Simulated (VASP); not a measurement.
# Settings for MnO₂: exchange constants from collinear orders

MnO₂, P-3m1 (no. 164), 24 atoms in the cell. PBE, DFT+U, collinear orders mapped on a Heisenberg model; PAW potentials Mn_pv, O (PBE set). VASP 6.6.1.

Wanted: order energies within 2 meV per magnetic atom.

Supercell matrix: 2, 0, 0, 0, 2, 0, 0, 0, 2; U: 5 eV on Mn d; LDAUTYPE: 2.

POSCAR:
```
MnO2
1.0
    5.7131563608      0.0000000000      0.0000000000
   -2.8565781804      4.9477385444      0.0000000000
    0.0000000000      0.0000000000      9.2027481178
Mn O
8 16
Direct
    0.0000000000      0.0000000000      0.2500000000
    0.0000000000      0.0000000000      0.7500000000
    0.0000000000      0.5000000000      0.2500000000
    0.0000000000      0.5000000000      0.7500000000
    0.5000000000      0.0000000000      0.2500000000
    0.5000000000      0.0000000000      0.7500000000
    0.5000000000      0.5000000000      0.2500000000
    0.5000000000      0.5000000000      0.7500000000
    0.1666666666      0.3333333334      0.3531462850
    0.1666666666      0.3333333334      0.8531462850
    0.1666666667      0.8333333334      0.3531462850
    0.1666666667      0.8333333334      0.8531462850
    0.6666666667      0.3333333334      0.3531462850
    0.6666666667      0.3333333334      0.8531462850
    0.6666666667      0.8333333334      0.3531462850
    0.6666666667      0.8333333334      0.8531462850
    0.3333333334      0.1666666666      0.1468537150
    0.3333333334      0.1666666666      0.6468537150
    0.3333333334      0.6666666666      0.1468537150
    0.3333333334      0.6666666666      0.6468537150
    0.8333333333      0.1666666666      0.1468537150
    0.8333333333      0.1666666666      0.6468537150
    0.8333333333      0.6666666666      0.1468537150
    0.8333333333      0.6666666666      0.6468537150
```

The series start from Electronic algorithm: Normal; Density mixing: linear for magnets; Projectors in real space: false; Precision mode: Accurate; SCF threshold (eV): 1e-5; Cutoff (eV): 430; k-point spacing (1/Å): 0.5. Each series keeps the choices made before it, and each single choice may use up half of a tolerance. Times cover all steps of a run.

## Electronic algorithm

| Electronic algorithm | Order energies, largest deviation (meV per magnetic atom) | Time (s) |
|---|---|---|
| Normal | 0.0 | 642 |
| Fast | 0.0 | 568 |

Chosen: Normal; no other choice that stays within half of the tolerance saves 30 % of the time.

## Density mixing

| Density mixing | Order energies, largest deviation (meV per magnetic atom) | Time (s) |
|---|---|---|
| linear for magnets | 0.0 | 642 |
| default | 0.0 | 504 |
| AMIX 0.2, AMIX_MAG 0.8 | 0.0 | 566 |

Chosen: linear for magnets.

## Projectors in real space

| Projectors in real space | Order energies, largest deviation (meV per magnetic atom) | Time (s) |
|---|---|---|
| false | 0.0 | 642 |
| Auto | 0.0 | 845 |

Chosen: false.

## Precision mode

| Precision mode | Order energies, largest deviation (meV per magnetic atom) | Time (s) |
|---|---|---|
| Accurate | 0.0 | 642 |
| Normal | 0.0 | 571 |

Chosen: Accurate.

## SCF threshold (eV)

| SCF threshold (eV) | Order energies, largest deviation (meV per magnetic atom) | Time (s) |
|---|---|---|
| 0.0001 | 0.0 | 569 |
| 1e-5 | 0.0 | 642 |
| 1e-6 (reference) | 0.0 | 668 |

Chosen: 0.0001, the loosest value from which every tighter one stays within half of the tolerance.

## Cutoff (eV)

| Cutoff (eV) | Order energies, largest deviation (meV per magnetic atom) |
|---|---|
| 300 | 0.2 |
| 360 | 0.3 |
| 430 | 0.2 |
| 520 | 0.0 |
| 600 (reference) | 0.0 |

Chosen: 300.

## k-point spacing (1/Å)

| k-point spacing (1/Å) | Order energies, largest deviation (meV per magnetic atom) | Time (s) |
|---|---|---|
| 0.7 | 6.3 | 131 |
| 0.5 | 0.6 | 312 |
| 0.4 | 0.1 | 500 |
| 0.3 | 0.1 | 685 |
| 0.24 (reference) | 0.0 | 950 |

Chosen: 0.5.

## All choices together

| Input | Order energies, largest deviation (meV per magnetic atom) | Time (s) |
|---|---|---|
| default cutoff, precision, smearing, threshold and mixing without LASPH on a coarse mesh (naive) | 9.8 | 320 |
| chosen settings | 0.9 | 312 |
| reference settings throughout | 0.0 | 4557 |

The tolerance is met.

The naive input against the chosen one: PREC left to the program instead of Accurate; ENCUT left to the program instead of 300; EDIFF left to the program instead of 0.0001; ISMEAR left to the program instead of 0; SIGMA left to the program instead of 0.05; LASPH left to the program instead of yes; LMAXMIX left to the program instead of 4; AMIX left to the program instead of 0.2; BMIX left to the program instead of 0.0001.

Values of the reference run: Order energies: 0, 53.43, 1.072, 53.21 meV per magnetic atom, against the parallel order.

## The input

INCAR.step1:
```
  PREC = Accurate
  ENCUT = 300
  EDIFF = 1E-4
  NELM = 200
  ALGO = Normal
  ISMEAR = 0
  SIGMA = 0.05
  LREAL = F
  LASPH = T
  LMAXMIX = 4
  LORBIT = 11
  LWAVE = F
  LCHARG = F
  GGA = PE
  ISPIN = 2
  AMIX = 0.2
  BMIX = 1E-4
  AMIX_MAG = 0.8
  BMIX_MAG = 1E-4
  LDAU = T
  LDAUTYPE = 2
  LDAUL = 2 -1
  LDAUU = 5 0
  LDAUJ = 0 0
  LDAUPRINT = 1
  MAGMOM = 5 5 5 5 5 5 5 5 0 0 0 0 0 0 0 0 0 0 0 0 0 0 0 0
```

INCAR.step2, as INCAR.step1 but for:
```
- MAGMOM = 5 5 5 5 5 5 5 5 0 0 0 0 0 0 0 0 0 0 0 0 0 0 0 0
+ MAGMOM = 5 5 5 5 -5 -5 -5 -5 0 0 0 0 0 0 0 0 0 0 0 0 0 0 0 0
```

INCAR.step3 to INCAR.step4 change the same tag again: MAGMOM = 5 -5 5 -5 5 -5 5 -5 0 0 0 0 0 0 0 0 0 0 0 0 0 0 0 0, 5 -5 5 -5 -5 5 -5 5 0 0 0 0 0 0 0 0 0 0 0 0 0 0 0 0.

KPOINTS:
```
Automatic mesh
0
Gamma
  3 3 2
  0 0 0
```

Commands (each step's output is kept before the next begins):
```
cat potpaw_PBE.64/Mn_pv/POTCAR potpaw_PBE.64/O/POTCAR > POTCAR
cp INCAR.step1 INCAR
mpirun -np 4 vasp_std > vasp.out
rm WAVECAR CHG
cp INCAR.step2 INCAR
mpirun -np 4 vasp_std > vasp.out
rm WAVECAR CHG
cp INCAR.step3 INCAR
mpirun -np 4 vasp_std > vasp.out
rm WAVECAR CHG
cp INCAR.step4 INCAR
mpirun -np 4 vasp_std > vasp.out
```

Limits: Mean-field theory gives too high a temperature for these constants; only collinear orders were run; constants that change the energy by less than the fit's error of 0.2 meV per magnetic atom aren't resolved; these are results with U (5 eV on Mn d).

The chosen input took VASP 6.6.1 312 s on 4 cores (Intel Xeon Platinum 8259CL @ 2.50GHz (Skylake/Cascade Lake)), a shared host.

## An input that fails: too few electronic steps

The electronic loop stops at its limit of 8 steps.

Changes against the starting input:
```
- NELM = 200
+ NELM = 8
```
